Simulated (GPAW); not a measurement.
Set up this calculation in GPAW 26.7.0, as an ASE script.

* Task: band structure
* Functional: PBEsol
* Potentials or basis: PAW data sets generated in the run's folder for this functional
* Cutoff: 600 eV
* Basis: pw
* k mesh: 7 × 7 × 5
* Occupations: fermi-dirac, width 0.05 eV
* Spin: spin-orbit coupling, no magnetisation
* Maxiter: 150
* Band path: GXMGZRAZ,XR,MA
* Band points: 80
* spin axis theta (degrees): 54.7
* spin axis phi (degrees): 45
* Soc after scf: second variation

The structure of NbRh lies in NbRh.xyz:

```xyz
2
Lattice="2.8420000000 0.0000000000 0.0000000000 0.0000000000 2.8420000000 0.0000000000 0.0000000000 0.0000000000 3.8090000000" Properties=species:S:1:pos:R:3 pbc="T T T"
Rh     1.4210000000      1.4210000000      1.9045000000
Nb     0.0000000000      0.0000000000      0.0000000000
```

One way to write it, as run:

run.py

```python
import numpy as np
from ase.dft.bandgap import bandgap
from ase.io import read, write
from ase.units import GPa
from gpaw import GPAW, PW, setup_paths
from gpaw.spinorbit import soc_eigenstates

setup_paths.insert(0, '.')

atoms = read('NbRh.xyz')

calc = GPAW(mode=PW(600),
            xc='PBEsol',
            kpts={'size': (7, 7, 5), 'gamma': True},
            occupations={'name': 'fermi-dirac', 'width': 0.05},
            nbands=27,
            convergence={'density': 1e-05, 'energy': 1e-05},
            maxiter=150,
            txt='gpaw.txt')
atoms.calc = calc
energy = atoms.get_potential_energy()
forces = atoms.get_forces()
stress = atoms.get_stress()
calc.write('gs.gpw')
write('result.traj', atoms)
print(f'Energy: {energy:.6f} eV')
print('Forces (eV/A):')
print(forces.round(4))
print('Stress (GPa):', (stress / GPa).round(3))
print('Fermi level:', round(calc.get_fermi_level(), 4), 'eV')
print(f'Gap: {bandgap(calc)[0]:.4f} eV, direct: {bandgap(calc, direct=True)[0]:.4f} eV')

path = atoms.cell.bandpath('GXMGZRAZ,XR,MA', npoints=80, eps=1e-4)
bs_calc = calc.fixed_density(kpts=path, symmetry='off', nbands=39,
                             convergence={'bands': 'CBM+6.0', 'eigenstates': 1e-6}, txt='bands.txt')
bs = bs_calc.band_structure()
bs.write('bs.json')
print(f'Gap on the path: {bandgap(bs_calc)[0]:.4f} eV')

soc = soc_eigenstates(bs_calc, theta=54.7, phi=45)
np.savetxt('soc_bands.dat', soc.eigenvalues(), fmt='%.4f')
mesh = soc_eigenstates('gs.gpw', theta=54.7, phi=45)
np.savetxt('soc_mesh.dat', mesh.eigenvalues(), fmt='%.4f')
print('Fermi level with spin-orbit coupling:', round(mesh.fermi_level, 4), 'eV')
```

Potentials or basis: PAW data sets generated in the run's folder for this functional, pw.

The run is started by

```bash
$ gpaw-setup -f PBEsol Nb Rh
$ OMP_NUM_THREADS=1 python run.py
```

Results of the run:

```json
{
 "Pressure": "-0.3 GPa",
 "Band gap along the path": "none (metal or under the smearing width)"
}
```

Caveat: spin-orbit coupling was added after a scalar SCF, so levels and gaps hold it while energy, forces, pressure and moments don't; this program's spin-orbit splittings come out too wide for heavy elements.

Wall time 48 s on 1 thread of Arm Neoverse V2, on a shared host, peak memory 0.29 GiB.
